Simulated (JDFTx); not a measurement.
The system is CsH.

```
Cs H
1.0
     0.00000    3.18800    3.18800
     3.18800    0.00000    3.18800
     3.18800    3.18800    0.00000
Cs H
1 1
Direct
  0.00000 0.00000 0.00000
  0.50000 0.50000 0.50000
```

| Property | Result |
| --- | --- |
| Program | JDFTx 1.7.0 (patched build) |
| Task | single point |
| Functional | PBEsol |
| Potentials or basis | PseudoDojo-SR-PBEsol-0.4.1-standard with smoothed tails |
| Cutoff | 980 eV |
| Density cutoff | 7837 eV |
| k mesh | 7 × 7 × 7 |
| Occupations | fermi-dirac, width 0.05 eV |
| Spin | no spin polarisation |

On this cell: pressure -0.5 GPa; largest force zero by symmetry; band gap on the k mesh 2.41 eV, direct.

The same run follows on a disturbed copy (atoms moved at random, drawn with an rms of 0.05 Å):

```
Cs H
1.0
     0.00000    3.18800    3.18800
     3.18800    0.00000    3.18800
     3.18800    3.18800    0.00000
Cs H
1 1
Direct
  0.00209 0.00962 0.00221
  0.50240 0.49244 0.50701
```

Task: What changes?

Result: The energy moves by +0.6 meV/atom; pressure -0.5 GPa; largest force 0.032 eV/Å; band gap on the k mesh 2.41 eV, direct.

Forces on the atoms (eV/Å):
```
Cs  -0.019  0.008 -0.025
H    0.019 -0.008  0.025
```

Caveats: the empty levels aren't tightly converged; spin-orbit coupling is left out, which moves the levels of the heavy elements; an odd mesh through Γ misses points on the zone boundary, where band edges often lie.

Of two timed runs behind this (PBEsol single point; inputs of 2 atoms), the shorter took 58 s of wall time and the longer 7 min, on one thread of Intel Xeon 6975P-C (Granite Rapids). Launch command: `jdftx -c 1 -i CsH.in -o CsH.out`. The hosts were shared with other jobs, which can slow a run.
